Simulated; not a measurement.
## Si7Ge: strain energy, fitted

Si7Ge, P-43m, a = 5.501 Å. The structure is a Materials Project entry; whether it is the stable form wasn't checked. The program: PBE, PAW, 420 eV, Γ-centred 8×8×8 mesh on 8 atoms, Gaussian smearing 0.02 eV; no spin polarisation. Series: shear of c along a, cell held, atoms relaxed; x is the strain in per cent (engineering shear). y is the free energy over the unstrained cell, V0 = 20.805 Å³/atom. Symmetry makes y even in x.

```tsv
x (%)	y (meV/atom)
0.0	0.00
2.0	1.88
4.0	7.53
6.0	16.93
8.0	29.93
12.0	?
```

Q: Fit y = c2 x² + c4 x⁴ to the other rows, turn c2 into a modulus, and predict the missing energy.

A: Least squares on the rows shown. y = 0.47276 x² − 7.8985×10⁻⁵ x⁴. In eV per unit strain² c2 is 4.728; this is the shear stiffness (E = ½ C V0 γ²): 2 × 4.728 × 160.2 / (20.805) = 73 GPa. At x = 12.0 the fit asked for gives 66.44 meV/atom. The run gave 65.98 meV/atom, so the fit is 0.46 meV/atom too high, 0.7 % of the span of the series, against an rms of 0.01 meV/atom on the fitted rows. The row lies outside the fitted range. With a term in x⁶ added, a fit to the same known rows predicts 64.25 meV/atom, which misses by about as much or more on the other side: the known rows don't fix the higher terms.

Where the gap has closed, the smearing of 0.02 eV or less is narrow for a metal on this mesh.

Cost: 6 runs of about 9.4 core-minutes in all, on Intel Xeon 6975P-C (Granite Rapids) (shared hosts).